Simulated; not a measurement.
## A series in volume scale on GaIr

All results are calculated. Free energy against uniform scaling of the volume at fixed shape and fractions; periodic cell, basis, potentials, k mesh and filling as listed.

The cell before it is scaled or strained (space group Pm-3m, No. 221):
```
CELL_PARAMETERS angstrom
3.00400 0.00000 0.00000
0.00000 3.00400 0.00000
0.00000 0.00000 3.00400
ATOMIC_POSITIONS crystal
Ga 0.00000 0.00000 0.00000
Ir 0.50000 0.50000 0.50000
```

Settings of every row: functional PBE; dispersion none; potentials PAW; wave cutoff 517.02 eV; density cutoff 2068.1 eV; k mesh 8x8x8; k shift 0x0x0; occupations cold; smearing width 0.1 eV; spin none.

Limits: coarse k mesh, up to 40 meV an atom off; no spin-orbit coupling, which can matter with elements this heavy.

```
row  volume scale  V (Å³/atom)  pressure (GPa)  energy above lowest point (meV/atom)
  1          0.92        12.47           41.56                                 208.2
  2        0.9467       12.832           30.77                                 126.9
  3        0.9733       13.192            21.4                                  68.3
  4             1       13.554            13.3                                  29.4
  5        1.0267       13.916               ?                                     ?
  6        1.0533       14.277            0.37                                     0
  7          1.08       14.638           -4.78                                   5.1
```

Question: what pressure and energy above lowest point should row 5 give?

Worked fit of pressure. Take u = (V_r/V)^(2/3) − 1 with V_r = 13.373 Å³ an atom, which is twice the finite (Eulerian) strain; such expansions in the strain, on which the Birch-Murnaghan equation of state is built, carry the rest volume and the bulk modulus. The shown rows have u = 0.04771, 0.02791, 0.00913, -0.00892, -0.04267, -0.05848. Least squares give pressure = 17.215 + 449.78 × u + 1267.1 × u² GPa; a straight line predicts inner rows, each left out in turn, worse (root mean square 1.4 against 0.039 GPa). The rows lie off it by 0.00, 0.01, -0.03, 0.00, 0.04, -0.03. The pressure vanishes at u = -0.0436, or V = 14.3 Å³ an atom, and there the bulk modulus at fixed shape and fractions is B = −V dP/dV = (2/3)(1 + u) dP/du = 216 GPa. The withheld row has u = -0.02619, so the fit gives 17.215 + 449.78 × (-0.02619) + 1267.1 × (-0.02619)² = 6.30 GPa.

The calculation gave 6.35 GPa. The fit lies 0.05 GPa (0.11 % of the column's range) below it; its largest miss of a shown row is 0.04 GPa.

Worked fit of energy above lowest point. Take u = (V_r/V)^(2/3) − 1 with V_r = 13.373 Å³ an atom, which is twice the finite (Eulerian) strain; such expansions in the strain, on which the Birch-Murnaghan equation of state is built, carry the rest volume and the bulk modulus. The shown rows have u = 0.04771, 0.02791, 0.00913, -0.00892, -0.04267, -0.05848. Least squares give energy above lowest point = 46.62 + 2156.6 × u + 25327 × u² + 9956 × u³ meV/atom; a parabola predicts inner rows, each left out in turn, worse (root mean square 0.48 against 0.21 meV/atom). The rows lie off it by 0.0, 0.1, -0.1, 0.0, 0.1, 0.0. Its lowest point lies at u = -0.0437, or V = 14.3 Å³ an atom, and the curvature there gives the bulk modulus at fixed shape and fractions, B = (4/9)(1 + u)² E″(u)/V = 219 GPa. The withheld row has u = -0.02619, so the fit gives 46.62 + 2156.6 × (-0.02619) + 25327 × (-0.02619)² + 9956 × (-0.02619)³ = 7.3 meV/atom.

The calculation gave 7.4 meV/atom. The fit lies 0.1 meV/atom (1.4 % of the value, 0.048 % of the column's range) below it, one unit of the last digit.

Cost: 7 timed runs behind this (inputs of 2 atoms) took 0.82 to 0.98 s of wall time each (median 0.88 s), on one thread of AMD EPYC 7R13 (Zen 3). The hosts were shared with other jobs. The program was a development build.
